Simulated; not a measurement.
Wanted: the native input for a run.

* Task: relaxation of cell and atoms
* Functional: PBEsol
* Potentials or basis: all-electron LAPW, scalar-relativistic
* Basis error allowed: 0.001 eV/atom
* k mesh: 9 × 9 × 9
* Occupations: fermi-dirac, width 0.05 eV
* Spin: no spin polarisation
* Target pressure: 20 GPa

The system is CuPd (Skaergaardite).

```
Pd Cu
1.0
     2.98800    0.00000    0.00000
     0.00000    2.98800    0.00000
     0.00000    0.00000    2.98800
Pd Cu
1 1
Direct
  0.50000 0.50000 0.50000
  0.00000 0.00000 0.00000
```

One way to write it, as run:

input.yaml

```yaml
crystal:
  lattice:
    - [2.988, 0.0, 0.0]
    - [0.0, 2.988, 0.0]
    - [0.0, 0.0, 2.988]
  atoms:
    - { symbol: Pd, position: [0.5, 0.5, 0.5] }
    - { symbol: Cu, position: [0.0, 0.0, 0.0] }
kpoints:
  mp_grid: { grid: [9, 9, 9] }
scf:
  occupations: { method: fermi_dirac, width: 0.05 }
hamiltonian:
  xc: pbesol
  pseudopotentials: { kind: all_electron, lapw: { basis_error: 0.001 } }
output:
  forces: true
  stress: true
relax:
  f_tol: 0.02
  max_steps: 60
  cell: { p_target: 20 }
```

Potentials or basis: all-electron LAPW, scalar-relativistic.

Run with:

```bash
$ dft run input.yaml --threads 1 --pin off --max-ram 3072MiB --backend cpu --events-out ev --progress --plain --runs-dir out
```

It gave:

* Relaxed volume: 11.91 Å³/atom
* Relaxed cell: a = 2.878 Å, b = 2.878 Å, c = 2.878 Å, α = 90.00°, β = 90.00°, γ = 90.00°
* Space group after relaxing (to 0.05 Å): Pm-3m (No. 221)
* Energy change on relaxing (the enthalpy is what falls): +56.5 meV/atom
* Ionic steps: 6
* Pressure after relaxing: 20.0 GPa

It took 38 s on 1 thread of Arm Neoverse V2, with other jobs on the host, peak memory 0.34 GiB.
